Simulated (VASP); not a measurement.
A run of VASP 6.6.1 is set up as follows.

Contents of INCAR:

```
ALGO = Fast ; EDIFF = 1E-7
ENCUT = 520 ; GGA = PE
ISIF = 2 ; ISMEAR = 0
LASPH = T ; LCHARG = F
LREAL = F ; LWAVE = F
NBANDS = 16 ; NELM = 100
PREC = Accurate ; SIGMA = 0.02
```

The input KPOINTS:

```
k-points
0
Gamma
  9 9 4
```

File POSCAR:

```
AlAs
1.0
    4.0860841116      0.0265358726     -0.0198518745
   -2.0200613161      3.4988684682      0.0396657181
   -0.0326259128      0.0564375669      6.8875538374
Al As
2 2
Direct
    0.3512419480      0.6784783689      0.0066519382
    0.6487580520      0.3272364109      0.5066519382
    0.3329156051      0.6636004177      0.3693480618
    0.6670843949      0.3306848025      0.8693480618
```

Potentials or basis: VASP PAW PBE potentials, release 64 (Al, As).

Command:

```sh
$ cat potpaw_PBE.64/Al/POTCAR potpaw_PBE.64/As/POTCAR > POTCAR
$ mpirun -np 1 vasp_std > vasp.out
```

**Question.** Predict the pressure.

**Answer.** -2.8 GPa.

**Question.** What does it give for the largest force?

**Answer.** 0.679 eV/Å.

**Question.** Predict the band gap on the k mesh.

**Answer.** 1.06 eV, direct.

Stress tensor (GPa, compression positive):
```
-2.99 -1.24  0.56
-1.24 -1.56 -0.98
 0.56 -0.98 -3.84
```

Caveat: an odd mesh through Γ misses points on the zone boundary, where band edges often lie.

Time and hardware: the PBE single point behind this (4 atoms in its input) took 1.8 min on one MPI rank of Intel Xeon Platinum 8559C (Emerald Rapids). The host was shared, so the time is rough.
